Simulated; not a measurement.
# AgBr (Fm-3m): further runs

Aim: see how the results for AgBr move with the level of theory and the settings. Levels: PBE, PBEsol+D4. Tasks: single point, relaxation of cell and atoms.

Everything below comes from runs of the program. Logs are shortened: lines on timing, memory, paths and dates and some standing lists are left out, and cuts for length are marked.

### 1 The structure

The structure is cubic, space group Fm-3m (No. 225). Conventional cell: a = 5.740 Å, b = 5.740 Å, c = 5.740 Å, α = 90.00°, β = 90.00°, γ = 90.00°. Ag (site symmetry m-3m) is surrounded by 6 Br at 2.87 Å. Br (site symmetry m-3m) has 6 Ag at 2.87 Å as nearest neighbours.

### 2 Single point, PBE

File input.yaml:

```yaml
crystal:
  lattice:
    - [0.0, 2.87015, 2.87015]
    - [2.87015, 0.0, 2.87015]
    - [2.87015, 2.87015, 0.0]
  atoms:
    - { symbol: Ag, position: [0.0, 0.0, 0.0] }
    - { symbol: Br, position: [0.5, 0.5, 0.5] }
kpoints:
  mp_grid: { grid: [5, 5, 5] }
scf:
  occupations: { method: fermi_dirac, width: 0.06 }
hamiltonian:
  xc: pbe
  pseudopotentials: { kind: all_electron, lapw: { basis_error: 0.003 } }
output:
  forces: true
  stress: true
  eigenvalues: true
```

Potentials or basis: all-electron LAPW, scalar-relativistic.

Run with:

```
$ dft run input.yaml --threads 1 --pin off --max-ram 3072MiB --backend cpu --events-out ev --progress --plain --runs-dir out
```

Log:

```text
Warning: RAYON_NUM_THREADS=1 ignored (pool sized by the plan → 1); use --threads N
LAPW: plane waves up to 7.000 Å⁻¹, error target 3.0e-3 eV per atom; small_component_spin mean_spin; Br in spheres of 1.343 Å, 25 of its electrons in bands, Dirac shells []; Ag in spheres of 1.527 Å, 19 of its electrons in bands, Dirac shells [] (how accurate: hamiltonian.pseudopotentials.lapw.basis_error, Limitations)
Engine: dft, aarch64-unknown-linux-gnu
Pseudopotentials: kind: all_electron
Pseudopotential: Ag, LAPW, valence charge 19, lapw/all_electron/scalar/gaussian/Ag, Koelling and Harmon's equation, gaussian nucleus
Pseudopotential: Br, LAPW, valence charge 25, lapw/all_electron/scalar/gaussian/Br, Koelling and Harmon's equation, gaussian nucleus
Functional definition: PBE
  parameter kappa = 0.804
  parameter beta = 0.06672455060314922
  exchange = pbe_x(kappa = kappa, mu = beta*pi^2/3)
  correlation = pbe_c(beta = beta)
Crystal: 2 atoms, lattice volume = 47.287 Å³
Basis set: ecut = 186.66652191073098 eV, 283 PW (Γ), exchange–correlation at level 2
Bands: 27, of which v1, the nominal top of the filled ones, is band 22 counted from 1 (21 counted from 0)
Symmetry: 48 space group operations
Space group: Fm-3m (ITA 225), of the structure as read, at distance tolerance 3.6e-5 Å
k-points: 10 of 125
Non-local potential: Ag, projectors of the file, none
Non-local potential: Br, projectors of the file, none
Initial density: superposition of atomic densities (chi_scale 0.1, normalization cell, long waves kept (reshape's long-wave potential 0.00 eV rms))
Initial wavefunctions: plane waves of lowest kinetic energy (no species holds an atomic orbital)
Functional: x = pbe(κ = 0.804, μ = 0.2195149727645171), c = pbe(β = 0.06672455060314922)
iter 1 solved again at ethr=5.21e-4 eV; its pass at ethr=1.00e-1 eV (dr2=2.29e-1 eV) is discarded
SCF iter   1: F=—  HF=-215582.180233 eV  |F-HF|=—  |Δ(HF+E_count)|=         —  Δρ=1.52e-2  dr2=2.30e-1  ethr=5.21e-4  ⟨swp⟩=2.5  Hψ=1720  notcnv=0
preconditioner: auto → none  [insulator: Δε(μ)=0.724 eV  Ē_g=11.343 eV  σ=0.060 eV  W_gap=0.99  n_scr=14 (ndim 8)  ℏωp=22.9 eV  f_vac=0.094  D(μ)=0.01/eV (n_scr^D=0)  ε∞_Penn≈5.1]
iter 2 solved again at ethr=4.93e-6 eV; its pass at ethr=5.21e-4 eV (dr2=2.17e-3 eV) is discarded
SCF iter   2: F=—  HF=-215582.085017 eV  |F-HF|=—  |Δ(HF+E_count)|=   9.52e-2  Δρ=2.79e-3  dr2=2.17e-3  ethr=4.93e-6  ⟨swp⟩=2.0  Hψ=1381  notcnv=0
SCF iter   3: F=—  HF=-215582.063417 eV  |F-HF|=—  |Δ(HF+E_count)|=   2.16e-2  Δρ=2.45e-3  dr2=4.23e-3  ethr=4.93e-6  ⟨swp⟩=3.0  Hψ=861  notcnv=0
SCF iter   4: F=—  HF=-215582.063197 eV  |F-HF|=—  |Δ(HF+E_count)|=   2.21e-4  Δρ=8.69e-4  dr2=4.74e-4  ethr=4.93e-6  ⟨swp⟩=2.0  Hψ=782  notcnv=0
SCF iter   5: F=—  HF=-215582.063362 eV  |F-HF|=—  |Δ(HF+E_count)|=   1.66e-4  Δρ=1.59e-4  dr2=9.05e-6  ethr=1.08e-6  ⟨swp⟩=2.1  Hψ=782  notcnv=0
SCF iter   6: F=—  HF=-215582.063373 eV  |F-HF|=—  |Δ(HF+E_count)|=   1.03e-5  Δρ=4.12e-5  dr2=8.11e-7  ethr=2.06e-8  ⟨swp⟩=3.0  Hψ=806  notcnv=0
SCF iter   7: F=-215582.063374 eV  HF=-215582.063374 eV  |F-HF|=2.14e-8  |Δ(HF+E_count)|=   1.40e-6  Δρ=3.99e-6  dr2=8.05e-9  ethr=1.84e-9  ⟨swp⟩=3.0  Hψ=823  notcnv=0
SCF 1 converged in 7 iterations: F = -215582.063374 eV  dr2 = 8.05e-9
SCF converged after 7 iterations
Free energy (F): -215582.063374 eV
Harris-Foulkes:  -215582.063374 eV  (|F-HF|=2.14e-8)
Internal energy: -215582.063284 eV  (E = F + TS)
E sigma→0 (E₀):  -215582.063329 eV
Entropy (-TS):   -0.000090 eV (-0.045 meV/atom)
Fermi energy:    10.436748 eV
--- Per-component energies (eV) ---
  E_band       = -2206.039161
  E_kinetic    = 223956.688038
  E_xc         = -6578.808359
  E_electrostatic = -432959.942962  (all electrons and nuclei)
  E_smearing   = -0.000090  (= −TS)
  E_closure    = 0.000000  (closes the sum)
  E_atoms      = -215577.112466  (free atoms, spherical and without spin; not in F)
  Σ components = -215582.063374   (vs F -215582.063374, Δ=0.00e0)
  Basis errors (estimates in eV, not in F): energy 9.8e-4 per atom: plane waves 9.4e-4 (5.2e-4 summed), levels above the bands 2.4e-78, relativity 2.5e-7, radial functions 3.2e-5, core shells 9.9e-8; eigenvalues (radial functions only) 2.4e-5; not estimated: angular momenta, meshes, grids; target (lapw.basis_error) 3.0e-3; muffin-tin radii Br 1.343 Å, Ag 1.527 Å
--- Forces (eV/Å), atoms counted from 1 ---
  atom   1  Ag    -0.00000000    -0.00000000     0.00000000
  atom   2  Br     0.00000000     0.00000000    -0.00000000
  max |Σ_I F_I| component: 4.86e-30 eV/Å
--- Stress (GPa, compression-positive) ---
        2.395987       0.000000      -0.000000
        0.000000       2.395987       0.000000
       -0.000000       0.000000       2.395987
  P = ⅓ Tr σ = 2.3960 GPa (23.960 kbar)
--- Band table (eV; the first three rows and the last of 10) ---
  k-point 0: bands = ["-221.8470", "-157.2626", "-157.2626", "-157.2626", "-80.0319", "-50.5564", "-50.5564", "-50.5557", "-50.5557", "-50.5557", "-43.5607", "-43.5607", "-43.5607", "-5.0107", "7.2711", "7.2711", "7.2711", "7.2715", "7.2715", "8.1380", "8.1380", "8.1380", "10.7434", "19.9951", "19.9951", "19.9951", "21.2094"]
  k-point 1: bands = ["-221.8470", "-157.2626", "-157.2626", "-157.2626", "-80.0319", "-50.5564", "-50.5564", "-50.5557", "-50.5556", "-50.5556", "-43.5613", "-43.5608", "-43.5608", "-4.8645", "6.3300", "6.5489", "6.5489", "7.3735", "7.3735", "7.7355", "9.0290", "9.0290", "12.4286", "17.7279", "18.8532", "18.8532", "21.1602"]
  k-point 2: bands = ["-221.8470", "-157.2626", "-157.2626", "-157.2626", "-80.0319", "-50.5564", "-50.5564", "-50.5557", "-50.5556", "-50.5556", "-43.5623", "-43.5609", "-43.5609", "-4.6074", "4.9940", "5.9698", "5.9698", "7.5471", "7.5471", "7.8820", "9.9306", "9.9306", "13.7690", "16.6333", "17.0979", "17.0979", "21.7791"]
  k-point 9: bands = ["-221.8470", "-157.2626", "-157.2626", "-157.2626", "-80.0319", "-50.5564", "-50.5564", "-50.5557", "-50.5556", "-50.5556", "-43.5620", "-43.5617", "-43.5613", "-4.5236", "5.5863", "6.0487", "6.2956", "7.5615", "7.5949", "7.9313", "7.9839", "8.9390", "13.7874", "16.6422", "17.4597", "18.6690", "21.8324"]
```

It took 2.6 s on 1 thread of Arm Neoverse V1, shared host; peak memory 0.23 GiB.

Results:

| Quantity | Value |
| --- | --- |
| Free energy | -215582.0634 eV |
| Pressure | 2.4 GPa |
| Band gap on the k mesh | 0.81 eV, indirect (least direct gap 2.61 eV) |

Caveat: an odd mesh through Γ misses points on the zone boundary, where band edges often lie.

### 3 Relaxation of cell and atoms, PBEsol+D4

File input.yaml:

```yaml
crystal:
  lattice:
    - [0.0, 2.87015, 2.87015]
    - [2.87015, 0.0, 2.87015]
    - [2.87015, 2.87015, 0.0]
  atoms:
    - { symbol: Ag, position: [0.0, 0.0, 0.0] }
    - { symbol: Br, position: [0.5, 0.5, 0.5] }
kpoints:
  mp_grid: { grid: [8, 8, 8] }
scf:
  occupations: { method: fermi_dirac, width: 0.05 }
hamiltonian:
  xc: pbesol
  dispersion: d4
  pseudopotentials: { kind: all_electron, lapw: { basis_error: 0.001 } }
output:
  forces: true
  stress: true
relax:
  f_tol: 0.02
  max_steps: 60
  cell: {}
```

Potentials or basis: all-electron LAPW, scalar-relativistic.

Run with:

```
$ dft run input.yaml --threads 1 --pin off --max-ram 3072MiB --backend cpu --events-out ev --progress --plain --runs-dir out
```

Wall time 23 s (1 thread of Arm Neoverse V1, shared host); peak memory 0.31 GiB.

Results (log left out):

```
Free energy                            : -215467.4516 eV
Relaxed volume                         : 22.22 Å³/atom
Relaxed cell                           : a = 3.976 Å, b = 3.976 Å, c = 3.976 Å, α = 60.00°, β = 60.00°, γ = 60.00°
Space group after relaxing (to 0.05 Å) : Fm-3m (No. 225)
Energy gained by relaxing              : 14.3 meV/atom
Ionic steps                            : 5
Pressure after relaxing                : 0.0 GPa
Band gap on the k mesh                 : 0.50 eV
```

The path:
```tsv
step	energy change (eV)	largest force (eV/Å)	volume (Å³)
1	0.0000	0.0000	47.29
2	-0.0256	0.0000	43.60
3	-0.0285	0.0000	44.56
4	-0.0286	0.0000	44.45
5	-0.0286	0.0000	44.45
```

Final structure:
```xyz
2
Lattice="0.0000 2.8115 2.8115 2.8115 0.0000 2.8115 2.8115 2.8115 0.0000" Properties=species:S:1:pos:R:3 pbc="T T T"
Ag    0.0000    0.0000    0.0000
Br    2.8115    2.8115    2.8115
```
